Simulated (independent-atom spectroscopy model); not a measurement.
## Simulated characterisation of Li₈PbO₆

Density 4.297 g/cm³ (from a cell in the Crystallography Open Database); formula mass 359 g/mol; mass fractions Li 15.5 %, Pb 57.8 %, O 26.8 %.

**X-ray fluorescence.** Simulated primary fluorescence of a thick homogeneous sample (Sherman equation, xraylib cascade cross sections); no secondary enhancement or detector response. Only a fixed set of main lines is modelled (Kα, Kβ; from Sc Lℓ, Lη, Lα, Lβ1-4,6,15, Lγ1-3; from Gd Mα and Mβ, which are rough), and Siegbahn partners within 80 eV are merged at their weighted mean. Lines under 1 keV or 0.3 % are left out.

Conditions: 12 keV photons, incidence 60°, take-off 40° from the surface.

```csv
energy (keV),assignment,relative intensity,depth (μm)
2.347,"Pb Mα1,2",100.0,2.2
2.444,Pb Mβ,62.3,2.4
```

The depth is the 1/e sampling depth of each line in this geometry.

**Electron-excited X-ray lines.** Line intensities are computed for a thin foil, without absorption or detector efficiency. Only a fixed set of main lines is modelled (Kα, Kβ; from Sc Lℓ, Lη, Lα, Lβ1-4,6,15, Lγ1-3; from Gd Mα and Mβ, which are rough), and Siegbahn partners within 80 eV are merged at their weighted mean. Lines under 0.5 % are left out.

Conditions: 200 keV beam, spectrum up to 40 keV.

```
energy (keV)  assignment  relative intensity
       0.525     O Kα1,2               100.0
       2.347    Pb Mα1,2                52.9
       2.444       Pb Mβ                27.4
       9.184       Pb Lℓ                 1.7
      10.450      Pb Lα2                 3.3
      10.551      Pb Lα1                29.2
      12.307      Pb Lβ4                 1.5
      12.614      Pb Lβ1                11.2
      12.620   Pb Lβ2,15                 6.2
      12.794      Pb Lβ3                 1.6
      14.765      Pb Lγ1                 2.3
```

**Photoelectron survey.** Simulated survey. Each area is atoms × Dirac-Hartree-Slater cross section × dipole angular factor (unpolarised light) × TPP-2M mean free path, with flat transmission and tabulated elemental binding energies, so there are no chemical shifts. The TPP-2M gap parameter is set to 0, which shortens the paths if the solid is an insulator. At this photon energy non-dipole terms are ignored and TPP-2M is extrapolated. Listed are full shells bound by more than 14 eV, with kinetic energy above 150 eV and area above 1 % of the strongest (a doublet is listed only if both partners pass the cuts on binding and kinetic energy, and then whole if its stronger partner passes 1 %); Auger lines and the 2s levels of N, O and F are left out, and shallow levels are bands in real solids.

Conditions: photon energy 9251.7 eV, 60° between source and analyser.

```
binding energy (eV)  assignment  relative intensity
               18.1    Pb 5d5/2                 2.7
               20.7    Pb 5d3/2                 2.1
               83.3    Pb 5p3/2                 6.2
              106.4    Pb 5p1/2                 3.8
              136.9    Pb 4f7/2                 2.4
              141.7    Pb 4f5/2                 2.0
              147.0       Pb 5s                 3.7
              412.2    Pb 4d5/2                21.2
              434.3    Pb 4d3/2                16.5
              532.0        O 1s                11.9
              643.5    Pb 4p3/2                31.4
              761.9    Pb 4p1/2                18.1
              891.8       Pb 4s                15.4
             2484.0    Pb 3d5/2                82.7
             2586.0    Pb 3d3/2                63.2
             3066.0    Pb 3p3/2               100.0
             3554.0    Pb 3p1/2                52.4
             3851.0       Pb 3s                37.9
```

**X-ray optical constants.** With n = 1 − δ + iβ, δ and β are computed by summing Henke factors over the formula unit; they are rough near edges. The attenuation length counts photoabsorption alone, and no critical angle is given where β exceeds 0.3 δ.

```csv
hν (eV),δ,β,attenuation length (μm),critical angle (°)
265,5.454e-03,1.462e-03,0.255,5.98
449,2.039e-03,7.995e-04,0.275,–
929.7,7.022e-04,2.393e-04,0.444,–
1253.6,4.118e-04,9.382e-05,0.839,1.64
2984.3,7.437e-05,1.775e-05,1.86,0.699
4510,3.637e-05,5.414e-06,4.04,0.489
5414.7,2.553e-05,2.857e-06,6.38,0.409
6403.8,1.831e-05,1.581e-06,9.75,0.347
6930.3,1.563e-05,1.194e-06,11.9,0.320
24700,1.251e-06,4.775e-08,83.6,0.0906
```

The total electron density is 1.11 per Å³.
